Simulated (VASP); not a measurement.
# RbCl in VASP: one cell, several levels of theory

The known phase of RbCl with 2 atoms a cell is computed at one geometry. Runs: PBE, r2SCAN. The results are then set beside those of the unnamed code for the same cell.

Code: VASP 6.6.1. PAW datasets, plane waves. (Simulation; spin polarisation is off.)

## (1) The cell

The cell comes from an earlier relaxation with r2SCAN in another program.

The symmetry is Fm-3m (No. 225, cubic); conventional cell a = 6.611 Å, 36.12 Å³ an atom. Rb has 6 Cl at 3.31 Å; Cl has 6 Rb at 3.31 Å.

As a file:

```
CELL_PARAMETERS angstrom
0.00000 3.30573 3.30573
3.30573 0.00000 3.30573
3.30573 3.30573 0.00000
ATOMIC_POSITIONS crystal
Rb 0.00000 0.00000 0.00000
Cl 0.50000 0.50000 0.50000
```

## (2) PBE

File INCAR:

```
ENCUT = 520.000000
SIGMA = 0.020000
EDIFF = 1.00e-07
GGA = PE
PREC = Accurate
IBRION = -1
ISIF = 2
ISMEAR = -1
NBANDS = 15
NELM = 120
NSW = 0
LASPH = .TRUE.
LCHARG = .FALSE.
LWAVE = .FALSE.
LREAL = .FALSE.
```

File KPOINTS:

```
KPOINTS created by Atomic Simulation Environment
0
Gamma
6 6 6
0 0 0
```

File KPOINTS_OPT:

```
special points
6
Reciprocal
0.0000000000 0.0000000000 0.0000000000 1
0.5000000000 0.0000000000 0.5000000000 1
0.6250000000 0.2500000000 0.6250000000 1
0.3750000000 0.3750000000 0.7500000000 1
0.5000000000 0.5000000000 0.5000000000 1
0.5000000000 0.2500000000 0.7500000000 1
```

File POSCAR:

```
Rb Cl
 1.0000000000000000
    -0.0000000000000000    3.3057264435456175    3.3057264435456175
     3.3057264435456175    0.0000000000000000    3.3057264435456175
     3.3057264435456175    3.3057264435456175    0.0000000000000000
 Rb  Cl
   1   1
Cartesian
 -0.0000000000000000 -0.0000000000000000 -0.0000000000000000
  3.3057264435456175  3.3057264435456175  3.3057264435456175
```

Potentials: the recommended PBE PAW datasets, 16 valence electrons in the neutral cell.

Run with:

```sh
$ mpirun -np 1 vasp_std
```

Standard output, without the iteration lines:

```text
POSCAR found type information on POSCAR RbCl
 POSCAR found :  2 types and       2 ions
 LDA part: xc-table for (Slater+PW92), standard interpolation
 POSCAR, INCAR and KPOINTS ok, starting setup
 FFT: planning ... GRIDC
 FFT: planning ... GRID_SOFT
 FFT: planning ... GRID
 WAVECAR not read
 entering main loop
 Start KPOINTS_OPT (optional k-point list driver)
k-point batch [1-6\6]
```

OSZICAR:

```text
N       E                     dE             d eps       ncg     rms          rms(c)
DAV:   1     0.800015452673E+02    0.80002E+02   -0.69019E+03   480   0.929E+02
DAV:   2    -0.120799847166E+01   -0.81210E+02   -0.74060E+02   712   0.167E+02
DAV:   3    -0.689426275964E+01   -0.56863E+01   -0.56506E+01   627   0.445E+01
DAV:   4    -0.703527117824E+01   -0.14101E+00   -0.14097E+00   724   0.716E+00
DAV:   5    -0.703667394682E+01   -0.14028E-02   -0.14027E-02   656   0.711E-01    0.312E+00
DAV:   6    -0.667670970066E+01    0.35996E+00   -0.49945E-01   578   0.345E+00    0.238E+00
DAV:   7    -0.665403973306E+01    0.22670E-01   -0.12181E-01   641   0.184E+00    0.143E+00
DAV:   8    -0.666822558044E+01   -0.14186E-01   -0.17666E-02   580   0.811E-01    0.175E-01
DAV:   9    -0.666930549769E+01   -0.10799E-02   -0.14319E-03   606   0.202E-01    0.102E-01
DAV:  10    -0.666992770251E+01   -0.62220E-03   -0.54489E-04   501   0.147E-01    0.155E-02
DAV:  11    -0.666994373896E+01   -0.16036E-04   -0.25396E-05   634   0.326E-02    0.113E-02
DAV:  12    -0.666995044362E+01   -0.67047E-05   -0.13263E-05   501   0.216E-02    0.333E-03
DAV:  13    -0.666995052954E+01   -0.85919E-07   -0.24436E-07   655   0.332E-03
   1 F= -.66699505E+01 E0= -.66699505E+01  d E =-.142634E-11
       N       E                     dE             ncg
DAV:   1    -0.523559393600E+02   -0.28307E+04      180
DAV:   2    -0.546668954412E+03   -0.49431E+03      275
DAV:   3    -0.580787884815E+03   -0.34119E+02      250
DAV:   4    -0.581941245082E+03   -0.11534E+01      234
DAV:   5    -0.581950281666E+03   -0.90366E-02      250
DAV:   6    -0.581950635466E+03   -0.35380E-03      291
DAV:   7    -0.581950637400E+03   -0.19343E-05      250
DAV:   8    -0.581950637445E+03   -0.44909E-07      206
```

The lines after F= are the extra pass for the points of KPOINTS_OPT, at fixed density; their E is not a total energy.

From OUTCAR:

```text
k-points           NKPTS =     16   k-points in BZ     NKDIM =     16   number of bands    NBANDS=     15

   NELECT =      16.0000    total number of electrons

   dimension x,y,z NGX =    36 NGY =   36 NGZ =   36
   dimension x,y,z NGXF=    72 NGYF=   72 NGZF=   72

  energy-cutoff  :      520.00
  volume of cell :       72.25
      direct lattice vectors                 reciprocal lattice vectors
     0.000000000  3.305726444  3.305726444    -0.151252685  0.151252685  0.151252685
     3.305726444  0.000000000  3.305726444     0.151252685 -0.151252685  0.151252685
     3.305726444  3.305726444  0.000000000     0.151252685  0.151252685 -0.151252685

 k-points in reciprocal lattice and weights: KPOINTS created by Atomic Simulation Env
   0.00000000  0.00000000  0.00000000       0.005
   0.16666667  0.00000000  0.00000000       0.037
   0.33333333  0.00000000  0.00000000       0.037
   0.50000000  0.00000000  0.00000000       0.019
   0.16666667  0.16666667  0.00000000       0.028
   0.33333333  0.16666667  0.00000000       0.111
   0.50000000  0.16666667  0.00000000       0.111
  -0.33333333  0.16666667  0.00000000       0.111
[... 8 more k-points ...]

 E-fermi :  -1.4570

 k-point     1 :       0.0000    0.0000    0.0000
  band No.  band energies     occupation
      1     -25.8840      2.00000
      2     -13.9146      2.00000
      3      -9.9330      2.00000
      4      -9.9330      2.00000
      5      -9.9330      2.00000
      6      -1.9289      2.00000
      7      -1.9289      2.00000
      8      -1.9289      2.00000
      9       3.0252      0.00000
     10       6.0556      0.00000
     11       6.0556      0.00000
     12       6.0556      0.00000
     13       7.0301      0.00000
     14       7.0301      0.00000
     15      10.1358      0.00000

 k-point     2 :       0.1667    0.0000    0.0000
  band No.  band energies     occupation
      1     -25.8803      2.00000
      2     -13.9293      2.00000
      3      -9.9360      2.00000
      4      -9.9360      2.00000
      5      -9.9270      2.00000
      6      -2.1787      2.00000
      7      -2.0151      2.00000
      8      -2.0151      2.00000
      9       3.6369      0.00000
     10       5.8830      0.00000
     11       6.3955      0.00000
     12       6.3955      0.00000
     13       7.4275      0.00000
     14       7.4275      0.00000
     15      11.1795      0.00000

 k-point     3 :       0.3333    0.0000    0.0000
  band No.  band energies     occupation
      1     -25.8729      2.00000
      2     -13.9583      2.00000
      3      -9.9421      2.00000
      4      -9.9421      2.00000
      5      -9.9155      2.00000
      6      -2.5921      2.00000
      7      -2.1783      2.00000
      8      -2.1783      2.00000
      9       4.9630      0.00000
     10       5.8631      0.00000
     11       7.3316      0.00000
     12       7.3316      0.00000
     13       8.4372      0.00000
     14       8.4372      0.00000
     15      10.8256      0.00000

 k-point     4 :       0.5000    0.0000    0.0000
  band No.  band energies     occupation
      1     -25.8692      2.00000
      2     -13.9727      2.00000
      3      -9.9450      2.00000
      4      -9.9450      2.00000
      5      -9.9100      2.00000
      6      -2.7706      2.00000
      7      -2.2557      2.00000
      8      -2.2557      2.00000
      9       5.7745      0.00000
     10       5.9947      0.00000
     11       8.1722      0.00000
     12       8.1722      0.00000
     13       9.3878      0.00000
     14       9.3878      0.00000
     15       9.9945      0.00000

 k-point     5 :       0.1667    0.1667    0.0000
  band No.  band energies     occupation
      1     -25.8792      2.00000
      2     -13.9265      2.00000
      3      -9.9567      2.00000
      4      -9.9567      2.00000
      5      -9.9127      2.00000
      6      -2.2941      2.00000
      7      -1.9680      2.00000
      8      -1.9680      2.00000
      9       3.7424      0.00000
     10       5.4182      0.00000
     11       6.7490      0.00000
     12       6.7490      0.00000
     13       7.2532      0.00000
     14       7.7894      0.00000
     15      11.4596      0.00000

 k-point     6 :       0.3333    0.1667    0.0000
  band No.  band energies     occupation
      1     -25.8731      2.00000
      2     -13.9356      2.00000
      3      -9.9718      2.00000
      4      -9.9693      2.00000
      5      -9.9406      2.00000
      6      -2.4922      2.00000
      7      -2.1093      2.00000
      8      -2.0642      2.00000
      9       4.7193      0.00000
     10       5.2533      0.00000
     11       7.4737      0.00000
     12       7.6614      0.00000
     13       7.8354      0.00000
     14       8.4603      0.00000
     15      10.7747      0.00000

 k-point     7 :       0.5000    0.1667    0.0000
  band No.  band energies     occupation
      1     -25.8682      2.00000
      2     -13.9471      2.00000
      3      -9.9986      2.00000
      4      -9.9663      2.00000
      5      -9.9459      2.00000
      6      -2.6124      2.00000
      7      -2.2368      2.00000
      8      -2.2000      2.00000
      9       5.5924      0.00000
     10       5.8871      0.00000
     11       7.9145      0.00000
     12       8.3823      0.00000
     13       8.4742      0.00000
     14       9.1881      0.00000
     15       9.8051      0.00000

 k-point     8 :      -0.3333    0.1667    0.0000
  band No.  band energies     occupation
      1     -25.8694      2.00000
      2     -13.9498      2.00000
      3     -10.0157      2.00000
      4      -9.9456      2.00000
      5      -9.9214      2.00000
      6      -2.6271      2.00000
      7      -2.2435      2.00000
      8      -2.1515      2.00000
      9       5.4832      0.00000
     10       5.8703      0.00000
     11       7.6146      0.00000
     12       7.7634      0.00000
     13       8.4639      0.00000
     14       9.3827      0.00000
     15       9.8720      0.00000

[... the tables of k-points 9 to 16 left out ...]

  Total        0.2804909      0.2804909      0.2804909      0.0000000      0.0000000      0.0000000
  in kB        6.2201170      6.2201170      6.2201170      0.0000000      0.0000000      0.0000000
  external PRESSURE =       6.2201170 kB  Pullay stress =       0.0000000 kB

 POSITION                                       TOTAL-FORCE (eV/Angst)
 -----------------------------------------------------------------------------------
      0.00000      0.00000      0.00000        -0.000000     -0.000000     -0.000000
      3.30573      3.30573      3.30573         0.000000      0.000000      0.000000
 -----------------------------------------------------------------------------------
    total drift:                                0.000000      0.000000      0.000000

  FREE ENERGIE OF THE ION-ELECTRON SYSTEM (eV)
  ---------------------------------------------------
  free  energy   TOTEN  =        -6.6699505295 eV

  energy  without entropy=       -6.6699505295  energy(sigma->0) =       -6.66995053
```

Hardware: 1 MPI rank of Intel Xeon Platinum 8488C, shared host.

The levels at the points of KPOINTS_OPT are read from vasprun.xml.

Band energies at the special points (eV, zero at the top of v, the last band that the electrons fill by count):

```csv
point,v−1,v,c,c+1
Γ,0.00,0.00,4.95,7.98
X,-0.10,-0.10,6.22,8.00
U,-0.28,-0.22,6.94,8.67
K,-0.28,-0.22,6.94,8.67
L,-0.33,-0.33,7.70,7.92
W,-0.24,-0.24,7.65,7.65
```

PBE gives a direct gap of 4.95 eV at Γ. Pressure: 0.62 GPa; the forces vanish within 0.01 eV/Å.

## (3) Single point with r2SCAN

File INCAR:

```
ENCUT = 520.000000
SIGMA = 0.010000
EDIFF = 1.00e-07
ALGO = Normal
METAGGA = R2SCAN
PREC = Accurate
IBRION = -1
ISIF = 2
ISMEAR = 0
NBANDS = 15
NELM = 120
NSW = 0
LASPH = .TRUE.
LCHARG = .FALSE.
LWAVE = .FALSE.
LREAL = .FALSE.
```

KPOINTS is that of step 2.

KPOINTS_OPT is that of step 2.

POSCAR is that of step 2.

Run with:

```sh
$ mpirun -np 1 vasp_std
```

Printed to the terminal (iteration lines stand in OSZICAR):

```text
POSCAR found type information on POSCAR RbCl
 POSCAR found :  2 types and       2 ions
 -----------------------------------------------------------------------------
|                                                                             |
|                                                                             |
|     You enforced a specific xc type in the INCAR file but a different       |
|     I HOPE YOU KNOW WHAT YOU ARE DOING!                                     |
|                                                                             |
 -----------------------------------------------------------------------------

 LDA part: xc-table for (None), standard interpolation
 POSCAR, INCAR and KPOINTS ok, starting setup
 FFT: planning ... GRIDC
 FFT: planning ... GRID_SOFT
 FFT: planning ... GRID
 WAVECAR not read
 entering main loop
 Start KPOINTS_OPT (optional k-point list driver)
k-point batch [1-6\6]
```

OSZICAR:

```text
N       E                     dE             d eps       ncg     rms          rms(c)
DAV:   1     0.590652633058E+02    0.59065E+02   -0.70349E+03   480   0.950E+02
DAV:   2    -0.234250886061E+02   -0.82490E+02   -0.75247E+02   719   0.171E+02
DAV:   3    -0.292310790336E+02   -0.58060E+01   -0.57666E+01   634   0.457E+01
DAV:   4    -0.293891269562E+02   -0.15805E+00   -0.15800E+00   724   0.755E+00
DAV:   5    -0.293906129097E+02   -0.14860E-02   -0.14859E-02   635   0.736E-01    0.274E+00
DAV:   6    -0.244095118969E+02    0.49811E+01   -0.11620E+00   762   0.705E+00    0.265E+00
DAV:   7    -0.243653512955E+02    0.44161E-01   -0.24998E-01   620   0.284E+00    0.146E+00
DAV:   8    -0.243780601231E+02   -0.12709E-01   -0.17249E-02   543   0.938E-01    0.574E-01
DAV:   9    -0.243844722033E+02   -0.64121E-02   -0.91709E-03   529   0.702E-01    0.164E-01
DAV:  10    -0.243852163912E+02   -0.74419E-03   -0.98314E-04   613   0.207E-01    0.502E-02
DAV:  11    -0.243853439457E+02   -0.12755E-03   -0.17566E-04   522   0.108E-01    0.158E-02
DAV:  12    -0.243853464778E+02   -0.25321E-05   -0.82054E-06   669   0.218E-02    0.841E-03
DAV:  13    -0.243853469776E+02   -0.49986E-06   -0.17943E-06   529   0.109E-02    0.871E-04
DAV:  14    -0.243853469098E+02    0.67871E-07   -0.11517E-07   615   0.263E-03
   1 F= -.24385347E+02 E0= -.24385347E+02  d E =-.694167E-13
       N       E                     dE             ncg
DAV:   1    -0.913469335691E+02   -0.28697E+04      180
DAV:   2    -0.607017117894E+03   -0.51567E+03      282
DAV:   3    -0.642107982222E+03   -0.35091E+02      243
DAV:   4    -0.643251307158E+03   -0.11433E+01      248
DAV:   5    -0.643260460377E+03   -0.91532E-02      250
DAV:   6    -0.643260816187E+03   -0.35581E-03      277
DAV:   7    -0.643260818224E+03   -0.20375E-05      250
DAV:   8    -0.643260818278E+03   -0.53544E-07      199
```

Parts of OUTCAR:

```text
k-points           NKPTS =     16   k-points in BZ     NKDIM =     16   number of bands    NBANDS=     15

   NELECT =      16.0000    total number of electrons

   dimension x,y,z NGX =    36 NGY =   36 NGZ =   36
   dimension x,y,z NGXF=    72 NGYF=   72 NGZF=   72

  energy-cutoff  :      520.00
  volume of cell :       72.25
      direct lattice vectors                 reciprocal lattice vectors
     0.000000000  3.305726444  3.305726444    -0.151252685  0.151252685  0.151252685
     3.305726444  0.000000000  3.305726444     0.151252685 -0.151252685  0.151252685
     3.305726444  3.305726444  0.000000000     0.151252685  0.151252685 -0.151252685

 k-points in reciprocal lattice and weights: KPOINTS created by Atomic Simulation Env
   0.00000000  0.00000000  0.00000000       0.005
   0.16666667  0.00000000  0.00000000       0.037
   0.33333333  0.00000000  0.00000000       0.037
   0.50000000  0.00000000  0.00000000       0.019
   0.16666667  0.16666667  0.00000000       0.028
   0.33333333  0.16666667  0.00000000       0.111
   0.50000000  0.16666667  0.00000000       0.111
  -0.33333333  0.16666667  0.00000000       0.111
[... 8 more k-points ...]

 E-fermi :  -2.3014

 k-point     1 :       0.0000    0.0000    0.0000
  band No.  band energies     occupation
      1     -27.0180      2.00000
      2     -14.8815      2.00000
      3     -10.5209      2.00000
      4     -10.5209      2.00000
      5     -10.5209      2.00000
      6      -2.3471      2.00000
      7      -2.3471      2.00000
      8      -2.3471      2.00000
      9       3.2097      0.00000
     10       6.2591      0.00000
     11       6.2591      0.00000
     12       6.2591      0.00000
     13       7.4220      0.00000
     14       7.4220      0.00000
     15      10.0076      0.00000

 k-point     2 :       0.1667    0.0000    0.0000
  band No.  band energies     occupation
      1     -27.0142      2.00000
      2     -14.8954      2.00000
      3     -10.5235      2.00000
      4     -10.5235      2.00000
      5     -10.5147      2.00000
      6      -2.5880      2.00000
      7      -2.4314      2.00000
      8      -2.4314      2.00000
      9       3.8175      0.00000
     10       6.0239      0.00000
     11       6.6126      0.00000
     12       6.6126      0.00000
     13       7.8309      0.00000
     14       7.8309      0.00000
     15      11.1472      0.00000

 k-point     3 :       0.3333    0.0000    0.0000
  band No.  band energies     occupation
      1     -27.0065      2.00000
      2     -14.9231      2.00000
      3     -10.5288      2.00000
      4     -10.5288      2.00000
      5     -10.5026      2.00000
      6      -2.9953      2.00000
      7      -2.5917      2.00000
      8      -2.5917      2.00000
      9       5.1190      0.00000
     10       5.9607      0.00000
     11       7.5925      0.00000
     12       7.5925      0.00000
     13       8.8628      0.00000
     14       8.8628      0.00000
     15      11.2829      0.00000

 k-point     4 :       0.5000    0.0000    0.0000
  band No.  band energies     occupation
      1     -27.0027      2.00000
      2     -14.9367      2.00000
      3     -10.5313      2.00000
      4     -10.5313      2.00000
      5     -10.4967      2.00000
      6      -3.1734      2.00000
      7      -2.6682      2.00000
      8      -2.6682      2.00000
      9       5.8290      0.00000
     10       6.1383      0.00000
     11       8.5098      0.00000
     12       8.5098      0.00000
     13       9.6865      0.00000
     14       9.6865      0.00000
     15      10.5876      0.00000

 k-point     5 :       0.1667    0.1667    0.0000
  band No.  band energies     occupation
      1     -27.0130      2.00000
      2     -14.8927      2.00000
      3     -10.5445      2.00000
      4     -10.5445      2.00000
      5     -10.4997      2.00000
      6      -2.7025      2.00000
      7      -2.3859      2.00000
      8      -2.3859      2.00000
      9       3.9333      0.00000
     10       5.5385      0.00000
     11       6.9816      0.00000
     12       6.9816      0.00000
     13       7.6577      0.00000
     14       8.1883      0.00000
     15      11.4310      0.00000

 k-point     6 :       0.3333    0.1667    0.0000
  band No.  band energies     occupation
      1     -27.0067      2.00000
      2     -14.9011      2.00000
      3     -10.5591      2.00000
      4     -10.5566      2.00000
      5     -10.5273      2.00000
      6      -2.8995      2.00000
      7      -2.5245      2.00000
      8      -2.4805      2.00000
      9       4.9156      0.00000
     10       5.3392      0.00000
     11       7.7368      0.00000
     12       7.9444      0.00000
     13       8.2541      0.00000
     14       8.8354      0.00000
     15      11.3169      0.00000

 k-point     7 :       0.5000    0.1667    0.0000
  band No.  band energies     occupation
      1     -27.0016      2.00000
      2     -14.9120      2.00000
      3     -10.5852      2.00000
      4     -10.5529      2.00000
      5     -10.5329      2.00000
      6      -3.0186      2.00000
      7      -2.6513      2.00000
      8      -2.6138      2.00000
      9       5.6595      0.00000
     10       6.0298      0.00000
     11       8.2556      0.00000
     12       8.7399      0.00000
     13       8.8817      0.00000
     14       9.6066      0.00000
     15      10.2939      0.00000

 k-point     8 :      -0.3333    0.1667    0.0000
  band No.  band energies     occupation
      1     -27.0029      2.00000
      2     -14.9147      2.00000
      3     -10.6029      2.00000
      4     -10.5320      2.00000
      5     -10.5081      2.00000
      6      -3.0319      2.00000
      7      -2.6562      2.00000
      8      -2.5680      2.00000
      9       5.6205      0.00000
     10       5.9606      0.00000
     11       7.8852      0.00000
     12       8.1262      0.00000
     13       8.8091      0.00000
     14       9.8397      0.00000
     15      10.3931      0.00000

[... the tables of k-points 9 to 16 left out ...]

  Total        0.0100787      0.0100787      0.0100787      0.0000000      0.0000000      0.0000000
  in kB        0.2235039      0.2235039      0.2235039      0.0000000      0.0000000      0.0000000
  external PRESSURE =       0.2235039 kB  Pullay stress =       0.0000000 kB

 POSITION                                       TOTAL-FORCE (eV/Angst)
 -----------------------------------------------------------------------------------
      0.00000      0.00000      0.00000        -0.000000     -0.000000     -0.000000
      3.30573      3.30573      3.30573         0.000000      0.000000      0.000000
 -----------------------------------------------------------------------------------
    total drift:                                0.000000      0.000000      0.000000

  FREE ENERGIE OF THE ION-ELECTRON SYSTEM (eV)
  ---------------------------------------------------
  free  energy   TOTEN  =       -24.3853469098 eV

  energy  without entropy=      -24.3853469098  energy(sigma->0) =      -24.38534691
```

Hardware: 1 MPI rank of Intel Xeon Platinum 8488C, shared host.

The levels at the points of KPOINTS_OPT are read from vasprun.xml.

Near the gap, in eV above the top of the last filled band v; c is the band after it:

```csv
point,v−1,v,c,c+1
Γ,0.00,0.00,5.56,8.61
X,-0.10,-0.10,6.67,8.85
U,-0.29,-0.21,7.42,9.17
K,-0.29,-0.21,7.42,9.17
L,-0.32,-0.32,8.18,8.49
W,-0.24,-0.24,8.14,8.14
```

Gap with r2SCAN: 5.56 eV, direct (Γ). The pressure is 0.02 GPa; the forces vanish within 0.01 eV/Å.

## (4) Summary

| level | gap (eV) | pressure (GPa) | unnamed code: gap (eV) | unnamed code: pressure (GPa) |
| --- | --- | --- | --- | --- |
| PBE | 4.95 | 0.62 | 4.96 | 0.62 |
| r2SCAN | 5.56 | 0.02 | 5.56 | 0.03 |

What this shows: The gap spans 4.95 eV (PBE) to 5.56 eV (r2SCAN). At this one volume the pressure spans 0.0 GPa (r2SCAN) to 0.6 GPa (PBE): PBE wants the largest cell and r2SCAN the smallest. The two programs agree on the gap within 0.01 eV, far less than the spread between functionals. Each program uses its own PAW datasets and cutoff.

Wall-clock times with 2 atoms in the input: PBE single point, 28 s; r2SCAN single point, 73 s. They ran on one MPI rank of Intel Xeon Platinum 8488C. Each time covers all that its run computed. The machines were shared with other jobs, which can slow a run.
